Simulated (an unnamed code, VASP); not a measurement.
**Two plane-wave programs on Hf3N**

```
Hf N
1.0
     3.12407    0.00000    0.00000
    -1.56203    2.70552    0.00000
     0.00000    0.00000   24.10158
Hf N
3 1
Direct
  0.66667 0.33333 0.35267
  0.33333 0.66667 0.45033
  0.00000 0.00000 0.56825
  0.33333 0.66667 0.60067
```

Alike in both runs: functional PBEsol; k mesh 9 × 9 × 1; occupations gaussian, width 0.1 eV; no spin polarisation.

The unnamed code relaxed the structure, and its values are those at the end. VASP's run is a single point on that final structure, the one shown.

|  | VASP | unnamed code |
| --- | --- | --- |
| version | VASP 6.6.1 | unnamed code |
| potentials or method | VASP PAW PBE potentials, release 64 (Hf_pv, N) | scalar-relativistic, plane waves, PAW |
| plane-wave cutoff (eV) | 520 | 420 |
| valence electrons in the cell | 35 | 83 |

|  | VASP | unnamed code | unnamed code less VASP |
| --- | --- | --- | --- |
| gap on the k mesh at the Fermi level (eV) | none | none | - |
| rms of the force components (eV/Å) | 0.022 | 0.002 | -0.0205 |
| work function, face that differs most (eV) | 5.35 | 5.32 | -0.032 |

A gap of «none» marks a metal or a gap that the smearing closes. The two sets of potentials don't hold the same shells in valence.

Caveats: the PAW data sets were made with another functional, which shifts forces and pressure a little (VASP). Spin-orbit coupling is left out, which matters for the levels of Hf.
